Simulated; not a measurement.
**Trends among crystals of one structure type (Fm-3m)**

All 4 crystals share space group Fm-3m (No. 225) and the same kinds of sites, 2 atoms in the primitive cell. They are database entries and needn't be the stable phases. The set is a selection: crystals with unstable modes on a coarse mesh or in a metal were left out. Cells are relaxed by PAW under the functional.

Quantity: harmonic phonons by finite displacements (no LO-TO term; negative means unstable), on a 2×2×2 q mesh. Level: PBEsol, all-electron LAPW, scalar-relativistic.

```json
{"crystal": "LaTe", "cell (conventional)": "a = 6.394 Å", "k mesh": "10×10×10", "smearing (eV)": "0.10"}
{"crystal": "LaBi", "cell (conventional)": "a = 6.557 Å", "k mesh": "10×10×10", "smearing (eV)": "0.08"}
{"crystal": "HfN", "cell (conventional)": "a = 4.502 Å", "k mesh": "14×14×14", "smearing (eV)": "0.10"}
{"crystal": "NaF", "cell (conventional)": "a = 4.630 Å", "k mesh": "8×8×8", "smearing (eV)": "none"}
```

Task: Rank them by highest at Γ, lowest first.
A. LaBi
B. NaF
C. HfN
D. LaTe

Result: A (110 cm⁻¹), D (155 cm⁻¹), B (240 cm⁻¹), C (502 cm⁻¹).

All values:

```tsv
crystal	highest mode (cm⁻¹)	lowest at L (cm⁻¹)	lowest at X (cm⁻¹)	highest at Γ (cm⁻¹)
LaTe	155	87.3	44.9	155
LaBi	136	79.9	46.9	110
HfN	532	121	147	502
NaF	301	173	141	240
```

Keep in mind: responses of metals move with mesh and smearing (LaTe, LaBi, HfN); no spin-orbit coupling on heavy atoms (LaBi, HfN).

Run times: 4 of the runs behind this (PBEsol phonon) took 4.4 to 46 min of wall time each, on one thread of various Arm Neoverse and Intel Xeon processors. Launch command: `dft run input.yaml --threads 1 --pin off --max-ram 3072MiB --backend cpu --events-out ev --progress --plain --runs-dir out`. The hosts were shared, and the program was a development build.
